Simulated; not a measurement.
# AlSb: how the settings move a single-point run

Question: which choices in the input matter for AlSb?

Method: reference: DFT, PBE, PAW with the program's default frozen-core files, fully relativistic files with spin-orbit coupling.

**1. The starting structure**

It takes space group F-43m (No. 216, cubic). Conventional cell: a = 6.185 Å, b = 6.185 Å, c = 6.185 Å, α = 90.00°, β = 90.00°, γ = 90.00°. Al (site symmetry -43m) is surrounded by 4 Sb at 2.68 Å. Sb (site symmetry -43m) is surrounded by 4 Al at 2.68 Å.

Coordinates:

```cif
data_structure
_symmetry_space_group_name_H-M 'F-43m'
_symmetry_Int_Tables_number 216
_cell_length_a 6.1850
_cell_length_b 6.1850
_cell_length_c 6.1850
_cell_angle_alpha 90.000
_cell_angle_beta 90.000
_cell_angle_gamma 90.000
_cell_volume 236.61
loop_
_atom_site_label
_atom_site_type_symbol
_atom_site_symmetry_multiplicity
_atom_site_Wyckoff_symbol
_atom_site_fract_x
_atom_site_fract_y
_atom_site_fract_z
_atom_site_occupancy
Al1 Al 4 a 0.00000 0.00000 0.00000 1
Sb1 Sb 4 d 0.25000 0.25000 0.75000 1
```

**2. Reference**

Input file input.yaml:

```yaml
crystal:
  lattice:
    - [0.0, 3.0925211436, 3.0925211436]
    - [3.0925211436, 0.0, 3.0925211436]
    - [3.0925211436, 3.0925211436, 0.0]
  atoms:
    - { symbol: Al, position: [0.0, 0.0, 0.0] }
    - { symbol: Sb, position: [0.25, 0.25, 0.25] }
kpoints:
  mp_grid: { grid: [8, 8, 8] }
  band_path:
    path:
      - [0.0, 0.0, 0.0]
      - [-0.5, -0.5, 0.0]
      - [-0.375, -0.375, 0.25]
      - [-0.375, 0.0, 0.375]
      - [0.0, 0.0, 0.0]
      - [0.0, 0.0, 0.5]
      - [-0.5, -0.25, 0.25]
      - [-0.5, -0.5, 0.0]
    npoints: 5
scf:
  occupations: { method: fermi_dirac, width: 0.01 }
hamiltonian:
  xc: pbe
  pseudopotentials: { kind: paw_fr }
output:
  forces: true
  stress: true
  eigenvalues: true
  efg: { contact_densities: true }
magnetization:
  noncollinear: true
  spin_orbit: true
```

On the command line:

```console
> dft run input.yaml --threads 1 --pin off --max-ram 2048MiB --backend cpu --events-out ev --progress --plain --runs-dir out
```

The main lines of its log:

```text
[...]
Basis set: ecut = 420 eV, 1139 PW (Γ), exchange–correlation on 60×60×60 points (8 copies of the dense FFT grid, shifted against one another)
[...]
Magnetic group: BNS 216.75 (UNI 1577), of the structure as read, at distance tolerance 3.9e-5 Å
k-points: 29 of 512 (time reversal used)
[...]
SCF iter   1: F=—  HF=-7024.790485 eV  |F-HF|=—  |Δ(HF+E_count)|=         —  Δρ=2.69e-2  dr2=4.18e-1  dr2_m=0.00e0 (ungated)  ethr=3.10e-3  |M|=0.00e0 ∫|m|=0.00e0 μB  |m|>n=0.0e0 m-floor=0.0e0 τ_xc=0.0e0  β_m=0.30  ⟨swp⟩=9.4  Hψ=5453  notcnv=0
preconditioner: auto → none  [insulator: Δε(μ)=1.149 eV  Ē_g=8.632 eV  σ=0.010 eV  W_gap=1.00  n_scr=14 (ndim 8)  ℏωp=13.7 eV  f_vac=0.000  D(μ)=0.00/eV (n_scr^D=0)  ε∞_Penn≈3.5]
SCF iter   2: F=—  HF=-7024.763076 eV  |F-HF|=—  |Δ(HF+E_count)|=   2.74e-2  Δρ=1.85e-2  dr2=1.88e-1  dr2_m=0.00e0 (ungated)  ethr=2.32e-3  |M|=0.00e0 ∫|m|=0.00e0 μB  |m|>n=0.0e0 m-floor=0.0e0 τ_xc=0.0e0  β_m=0.61  ⟨swp⟩=1.0  Hψ=986  notcnv=0  defer=12
[...]
SCF iter   6: F=—  HF=-7024.744477 eV  |F-HF|=—  |Δ(HF+E_count)|=   9.84e-6  Δρ=2.56e-5  dr2=4.65e-7  dr2_m=0.00e0 (ungated)  ethr=1.39e-7  |M|=0.00e0 ∫|m|=0.00e0 μB  |m|>n=0.0e0 m-floor=0.0e0 τ_xc=0.0e0  β_m=0.83  ⟨swp⟩=2.6  Hψ=1237  notcnv=0  defer=90
SCF iter   7: F=-7024.744477 eV  HF=-7024.744477 eV  |F-HF|=1.53e-9  |Δ(HF+E_count)|=   3.04e-8  Δρ=4.28e-6  dr2=7.50e-9  dr2_m=0.00e0 (ungated)  ethr=5.56e-10  |M|=0.00e0 ∫|m|=0.00e0 μB  |m|>n=0.0e0 m-floor=0.0e0 τ_xc=0.0e0  ⟨swp⟩=10.9  Hψ=3580  notcnv=0
[...]
SCF converged after 7 iterations
Magnetization: |M| = 0.0000 μB,  M = (+0.0000, +0.0000, +0.0000) μB
[...]
Free energy (F): -7024.744477 eV
[...]
E sigma→0 (E₀):  -7024.744477 eV
Fermi energy:    6.716575 eV
[...]
  P = ⅓ Tr σ = 0.9889 GPa (9.889 kbar)
[...]
```

It took 34 s on 1 thread of Arm Neoverse N1, shared host; peak memory 0.54 GiB.

**3. Changing settings: occupations.method gaussian**

input.yaml, as its differences from that of step 2:

```diff
@@ -22,3 +22,3 @@
 scf:
-  occupations: { method: fermi_dirac, width: 0.01 }
+  occupations: { method: gaussian, width: 0.01 }
 hamiltonian:
@@ -31,2 +31,6 @@
   efg: { contact_densities: true }
+  write_density: true
+  write_potential: true
+  elf: true
+  volumetric_format: npy
 magnetization:
```

On the command line:

```console
> dft run input.yaml --threads 1 --pin off --max-ram 2048MiB --backend cpu --events-out ev --progress --plain --runs-dir out
```

Log:

```text
Engine: dft
Pseudopotentials: kind: paw_fr
Pseudopotential: Al, paw_fr, valence charge 3, recommended cutoff 420 eV (normal)#standard-fr
Pseudopotential: Sb, paw_fr, valence charge 15, recommended cutoff 420 eV (normal)#standard-fr
Functional definition: PBE
  parameter kappa = 0.804
  parameter beta = 0.06672455060314922
  exchange = pbe_x(kappa = kappa, mu = beta*pi^2/3)
  correlation = pbe_c(beta = beta)
non-collinear run that drives no moment, with spin-orbit: no starting moment large enough to seed its density (crystal.atoms[].spin), no starting occupations that ask for one, no magnetisation constraint and no magnetic field, so the semilocal B_xc is pinned to zero
Crystal: 2 atoms, lattice volume = 59.152 Å³
Basis set: ecut = 420 eV, 1139 PW (Γ), exchange–correlation on 60×60×60 points (8 copies of the dense FFT grid, shifted against one another)
Bands: 26, of which v1, the nominal top of the filled ones, is band 18 counted from 1 (17 counted from 0)
Symmetry: 24 space group operations + 24 with time reversal
Magnetic group: BNS 216.75 (UNI 1577), of the structure as read, at distance tolerance 3.9e-5 Å
k-points: 29 of 512 (time reversal used)
Projection manifold: j_resolved (fully-relativistic pseudo-atomic orbitals)
Non-local potential: Al, projectors of the file, l = 0: 2, l = 1: 4, l = 2: 2
Non-local potential: Sb, projectors of the file, l = 0: 2, l = 1: 4, l = 2: 4, l = 3: 4
PAW form: soft (Blöchl's): semilocal exchange-correlation on the pseudo side does not see the compensation charge
PAW one-centre angular grid: Al, 110 points (default); XC on 64 Gauss nodes
PAW one-centre angular grid: Sb, 590 points (default); XC on 96 Gauss nodes
Initial density: superposition of atomic densities (chi_scale 0.1, normalization cell, long waves kept (reshape's long-wave potential 0.00 eV rms))
Initial wavefunctions: pseudopotential atomic-orbital guess
Functional: x = pbe(κ = 0.804, μ = 0.2195149727645171), c = pbe(β = 0.06672455060314922)
SCF iter   1: F=—  HF=-7024.790485 eV  |F-HF|=—  |Δ(HF+E_count)|=         —  Δρ=2.69e-2  dr2=4.18e-1  dr2_m=0.00e0 (ungated)  ethr=3.10e-3  |M|=0.00e0 ∫|m|=0.00e0 μB  |m|>n=0.0e0 m-floor=0.0e0 τ_xc=0.0e0  β_m=0.30  ⟨swp⟩=9.4  Hψ=5453  notcnv=0
preconditioner: auto → none  [insulator: Δε(μ)=1.149 eV  Ē_g=8.632 eV  σ=0.010 eV  W_gap=1.00  n_scr=14 (ndim 8)  ℏωp=13.7 eV  f_vac=0.000  D(μ)=0.00/eV (n_scr^D=0)  ε∞_Penn≈3.5]
SCF iter   2: F=—  HF=-7024.763076 eV  |F-HF|=—  |Δ(HF+E_count)|=   2.74e-2  Δρ=1.85e-2  dr2=1.88e-1  dr2_m=0.00e0 (ungated)  ethr=2.32e-3  |M|=0.00e0 ∫|m|=0.00e0 μB  |m|>n=0.0e0 m-floor=0.0e0 τ_xc=0.0e0  β_m=0.61  ⟨swp⟩=1.0  Hψ=986  notcnv=0  defer=12
SCF iter   3: F=—  HF=-7024.745529 eV  |F-HF|=—  |Δ(HF+E_count)|=   1.75e-2  Δρ=2.51e-3  dr2=3.18e-3  dr2_m=0.00e0 (ungated)  ethr=1.05e-3  |M|=0.00e0 ∫|m|=0.00e0 μB  |m|>n=0.0e0 m-floor=0.0e0 τ_xc=0.0e0  β_m=0.54  ⟨swp⟩=3.0  Hψ=1082  notcnv=0  defer=49
SCF iter   4: F=—  HF=-7024.744480 eV  |F-HF|=—  |Δ(HF+E_count)|=   1.05e-3  Δρ=1.03e-3  dr2=3.11e-4  dr2_m=0.00e0 (ungated)  ethr=1.77e-5  |M|=0.00e0 ∫|m|=0.00e0 μB  |m|>n=0.0e0 m-floor=0.0e0 τ_xc=0.0e0  β_m=0.77  ⟨swp⟩=2.6  Hψ=1272  notcnv=0  defer=90
SCF iter   5: F=—  HF=-7024.744487 eV  |F-HF|=—  |Δ(HF+E_count)|=   6.60e-6  Δρ=2.19e-4  dr2=2.50e-5  dr2_m=0.00e0 (ungated)  ethr=1.73e-6  |M|=0.00e0 ∫|m|=0.00e0 μB  |m|>n=0.0e0 m-floor=0.0e0 τ_xc=0.0e0  β_m=0.71  ⟨swp⟩=2.7  Hψ=1300  notcnv=0  defer=90
SCF iter   6: F=—  HF=-7024.744477 eV  |F-HF|=—  |Δ(HF+E_count)|=   9.84e-6  Δρ=2.56e-5  dr2=4.65e-7  dr2_m=0.00e0 (ungated)  ethr=1.39e-7  |M|=0.00e0 ∫|m|=0.00e0 μB  |m|>n=0.0e0 m-floor=0.0e0 τ_xc=0.0e0  β_m=0.83  ⟨swp⟩=2.6  Hψ=1237  notcnv=0  defer=90
SCF iter   7: F=-7024.744477 eV  HF=-7024.744477 eV  |F-HF|=1.53e-9  |Δ(HF+E_count)|=   3.04e-8  Δρ=4.28e-6  dr2=7.51e-9  dr2_m=0.00e0 (ungated)  ethr=5.56e-10  |M|=0.00e0 ∫|m|=0.00e0 μB  |m|>n=0.0e0 m-floor=0.0e0 τ_xc=0.0e0  ⟨swp⟩=15.0  Hψ=5442  notcnv=0
SCF 1 converged in 7 iterations: F = -7024.744477 eV  dr2 = 7.51e-9
NSCF: frozen V_eff on 36 k-points
SCF converged after 7 iterations
Magnetization: |M| = 0.0000 μB,  M = (+0.0000, +0.0000, +0.0000) μB
Absolute magnetization: 0.0000 μB (∫|m|)
  site 0: m = (+0.0000, +0.0000, +0.0000) μB, |m| = 0.0000 μB  (R = 1.10 Å)
  site 1: m = (+0.0000, +0.0000, +0.0000) μB, |m| = 0.0000 μB  (R = 1.10 Å)
Free energy (F): -7024.744477 eV
Harris-Foulkes:  -7024.744477 eV  (|F-HF|=1.53e-9)
Internal energy: -7024.744477 eV  (E = F + TS)
E sigma→0 (E₀):  -7024.744477 eV
Fermi energy:    6.719443 eV
--- Per-component energies (eV) ---
  E_band       = -208.213422
  E_kinetic    = 229.500496
  E_local      = -1956.060677  (includes V_loc(G=0)·N_el)
  E_nonlocal   = 374.604793
  E_hartree    = 884.965207
  E_xc         = -177.442301
  E_vxc        = -124.206861  (∫ρ·V_xc dr)
  E_paw        = -5047.414531  (= ΣΔE_a)
  E_vpaw       = -501.983092  (= ΣTr[D̂ρ^β])
  E_aug_tail   = -0.000004  (compensation charges beyond the density's cutoff)
  E_ewald      = -1332.897461
  E_smearing   = -0.000000  (= −TS)
  E_closure    = 0.000000  (closes the sum)
  Σ components = -7024.744477   (vs F -7024.744477, Δ=0.00e0)
--- Forces (eV/Å), atoms counted from 1 ---
  atom   1  Al     0.00000000    -0.00000000     0.00000000
  atom   2  Sb    -0.00000000     0.00000000     0.00000000
  max |Σ_I F_I| component: 3.70e-17 eV/Å
--- Stress (GPa, compression-positive) ---
        0.988914      -0.000000      -0.000000
       -0.000000       0.988914       0.000000
       -0.000000       0.000000       0.988914
  P = ⅓ Tr σ = 0.9889 GPa (9.889 kbar)
--- Band table (eV; the first three rows and the last of 29) ---
  k-point 0: bands = ["-22.8796", "-22.8796", "-22.8796", "-22.8796", "-21.6496", "-21.6496", "-21.6374", "-21.6374", "-21.6374", "-21.6374", "-4.6055", "-4.6055", "5.5248", "5.5248", "6.1906", "6.1906", "6.1906", "6.1906", "7.4127", "7.4127", "9.0522", "9.0522", "9.1090", "9.1090", "9.1090", "9.1090"]
  k-point 1: bands = ["-22.8796", "-22.8795", "-22.8793", "-22.8793", "-21.6493", "-21.6493", "-21.6375", "-21.6375", "-21.6370", "-21.6369", "-4.4658", "-4.4658", "4.4882", "4.4882", "5.6154", "5.6154", "5.9960", "5.9970", "7.9797", "7.9797", "9.3303", "9.3303", "9.3952", "9.4038", "9.7145", "9.7145"]
  k-point 2: bands = ["-22.8794", "-22.8792", "-22.8785", "-22.8785", "-21.6485", "-21.6485", "-21.6376", "-21.6376", "-21.6361", "-21.6359", "-4.0741", "-4.0741", "2.6911", "2.6911", "5.2542", "5.2542", "5.6382", "5.6396", "7.6945", "7.6945", "9.7240", "9.7240", "9.7925", "9.8057", "11.4926", "11.4926"]
  k-point 28: bands = ["-22.8787", "-22.8777", "-22.8777", "-22.8772", "-21.6473", "-21.6459", "-21.6361", "-21.6359", "-21.6357", "-21.6354", "-2.6575", "-2.6559", "0.6961", "0.8425", "2.8169", "3.1429", "3.3219", "3.3753", "9.8585", "9.9311", "10.2878", "10.4732", "10.5044", "10.5188", "10.7838", "10.7992"]
```

Wall time 37 s (1 thread of Arm Neoverse N1, shared host); peak memory 0.54 GiB.

The changed input (smearing) leaves the energy the same to the digits printed.

**4. Side by side**

```csv
run,ending,energy change,pressure (GPa),gap (eV),force (eV/Å),cycles,time
reference,converged,0,1.0,1.06,0.00,7,34 s
1: occupations.method gaussian,converged,0.0 meV/atom (σ→0),1.0,1.06,0.00,7,37 s
```

Times don't compare one to one where runs were asked for different outputs or read a saved state (see the inputs); cycles may leave out searches for a lower state.

Residual by cycle in the longest SCF loop of each run; runs are numbered as in the table. The quantity is the density residual dr2, in eV.

```csv
cycle,reference,run 1
1,0.418,0.418
2,0.188,0.188
3,0.00318,0.00318
4,3.1e-4,3.1e-4
5,2.5e-5,2.5e-5
6,4.6e-7,4.6e-7
7,7.5e-9,7.5e-9
```

The changed input (smearing) leaves the energy the same to the digits printed.

These are semilocal Kohn-Sham gaps, which aren't the measured quantity.
